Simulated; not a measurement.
# How far is PAW off for ThS?

```yaml
crystal:
  lattice:
    - [0.00000, 2.84100, 2.84100]
    - [2.84100, 0.00000, 2.84100]
    - [2.84100, 2.84100, 0.00000]
  atoms:
    - { symbol: Th, position: [0.00000, 0.00000, 0.00000] }
    - { symbol: S, position: [0.50508, 0.50508, 0.50508] }
```

Atom numbers follow the list: Th1, S2.

The cell is COD entry 9008744, as deposited and not checked against the literature; nothing was relaxed. The listed cell was then made from it by scaling, straining or moving an atom.

No spin–orbit coupling, which matters for the heavy atoms here.

Methods: DFT, PBE, PAW with the program's default frozen-core files, scalar-relativistic; DFT, PBE, all-electron PAW with datasets made for the crystal, scalar-relativistic; DFT, PBE, all-electron LAPW, scalar-relativistic.

For PAW: a Γ-centred 7×7×7 k mesh, Fermi–Dirac smearing of 0.03 eV, cutoff 420 eV, no spin polarisation. The crystal-made all-electron datasets (AE datasets) take a cutoff of 300 eV at this cell. LAPW targets a basis error of 1 meV/atom. The runs share mesh, smearing and spin set-up. Plane-wave (PAW) pressures include the program's estimate of the Pulay term.

Stress and pressure are positive in compression.

The change that made this cell: atom 2 (S) moved by (0.0289, 0.0289, 0.0289) Å.

| quantity | PAW | AE datasets | LAPW |
| --- | --- | --- | --- |
| pressure (GPa) | ? | 2.23 | 2.23 |
| force on Th1, x (eV/Å) | 0.250 | 0.250 | 0.250 |
| force on S2, x (eV/Å) | -0.250 | -0.250 | -0.250 |

(1) Give the missing entry: row "pressure (GPa)", column "PAW".

Results:

(1) 2.17.

Cost: 3 timed runs behind this (inputs of 2 atoms) took 3.1 to 9.8 s of wall time each, on one thread of Intel Xeon 6975P-C (Granite Rapids). Launch command: `dft run input.yaml --threads 1 --pin off --max-ram 2048MiB --backend cpu --events-out ev --progress --plain --runs-dir out`. The hosts were shared with other jobs. The program was a development build.
